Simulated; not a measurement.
All cells below were computed with r2SCAN (plane-wave PAW, no spin polarisation, atoms fixed as given).

**Question.** Rank them by pressure, from most stretched to most compressed.
A.
ScCuS2 (500 eV, 8×8×4 mesh on the cell that ran, as a rule the primitive one, fermi-dirac 0.0191 eV)
```cif
data_structure
_symmetry_space_group_name_H-M 'P3m1'
_symmetry_Int_Tables_number 156
_cell_length_a 3.7394
_cell_length_b 3.7394
_cell_length_c 6.1079
_cell_angle_alpha 90.000
_cell_angle_beta 90.000
_cell_angle_gamma 120.000
_cell_volume 73.96
loop_
_atom_site_label
_atom_site_type_symbol
_atom_site_symmetry_multiplicity
_atom_site_Wyckoff_symbol
_atom_site_fract_x
_atom_site_fract_y
_atom_site_fract_z
_atom_site_occupancy
S1 S 1 c 0.66667 0.33333 0.77600 1
S2 S 1 b 0.33333 0.66667 0.25420 1
Cu1 Cu 1 c 0.66667 0.33333 0.41260 1
Sc1 Sc 1 a 0.00000 0.00000 0.00000 1
```
B.
NaHg2 (500 eV, 6×6×8 mesh on the cell that ran, as a rule the primitive one, tetrahedron)
```
Hg Na
1.0
     5.00445    0.00000    0.00000
    -2.50223    4.33398    0.00000
     0.00000    0.00000    3.21463
Hg Na
2 1
Direct
  0.33330 0.66670 0.50000
  0.66660 0.33330 0.50000
  0.00000 0.00000 0.00000
```
C.
BaZn (500 eV, 9×9×9 mesh on the cell that ran, as a rule the primitive one, fermi-dirac 0.0269 eV)
```
Ba Zn
1.0
     3.88163    0.00000    0.00000
     0.00000    3.88163    0.00000
     0.00000    0.00000    3.88163
Ba Zn
1 1
Direct
  0.00000 0.00000 0.00000
  0.50000 0.50000 0.50000
```

**Answer.** A (-1.6 GPa), B (1.4 GPa), C (4.5 GPa).

Origins: ScCuS2, a database entry at a rescaled volume; BaZn, a known structure type with other elements, at an estimated volume; NaHg2, a database entry at a rescaled volume. Caveats for one or more cells: empty levels are not fully converged; forces and stress under tetrahedra may miss the slope of the energy.

Cost: 3 timed runs behind this (inputs of 2 to 4 atoms) needed 18 to 69 s of wall time each, on one thread (processor not recorded). The program was a development build.
